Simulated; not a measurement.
**Compressing BePd**

Method: DFT PBE, scalar-relativistic, plane waves, PAW. Run with 420 eV cutoff, 14×14×14 k-mesh, Gaussian smearing of 0.10 eV, no spin polarisation.

Starting point, cell and atoms relaxed:

```yaml
crystal:
  lattice:
    - [2.82876, 0.00000, 0.00000]
    - [0.00000, 2.82876, 0.00000]
    - [0.00000, 0.00000, 2.82876]
  atoms:
    - { symbol: Be, position: [0.00000, 0.00000, 0.00000] }
    - { symbol: Pd, position: [0.50000, 0.50000, 0.50000] }
```

Cell and atoms are relaxed at each pressure within the symmetry of the start, at zero temperature, so transitions that lower the symmetry aren't seen. The k-mesh given is that at zero pressure and may differ at others. a, b and c are the lengths of the cell vectors above.

| P (GPa) | V (Å³/atom) | V/V0 | a (Å) | b (Å) | c (Å) |
| --- | --- | --- | --- | --- | --- |
| -3 | 11.52 | 1.018 | 2.846 | 2.846 | 2.846 |
| 0 | 11.32 | 1.000 | 2.829 | 2.829 | 2.829 |
| 3 | 11.13 | 0.983 | 2.813 | 2.813 | 2.813 |
| 8 | 10.86 | 0.959 | 2.790 | 2.790 | 2.790 |
| 15 | 10.52 | 0.930 | 2.761 | 2.761 | 2.761 |
| 30 | 9.95 | 0.879 | 2.710 | 2.710 | 2.710 |
| 60 | 9.15 | 0.809 | 2.635 | 2.635 | 2.635 |

(1) What bulk modulus and pressure derivative fit these points?

Answers

(1) A third-order Birch–Murnaghan fit gives B0 = 174 GPa and B0' = 4.5.

Run times: 7 of the runs behind this (inputs of 2 atoms) took 5.2 to 9.3 s of wall time each (median 7.2 s), on one thread of Arm Neoverse V1 (where recorded). Of these: PBE cell relaxation, 9.3 s. Launch command of the longest: `dft run input.yaml --threads 1 --pin off --max-ram 2560MiB --backend cpu --events-out ev --progress --plain --runs-dir out`. Some hosts were shared, and the program was a development build.
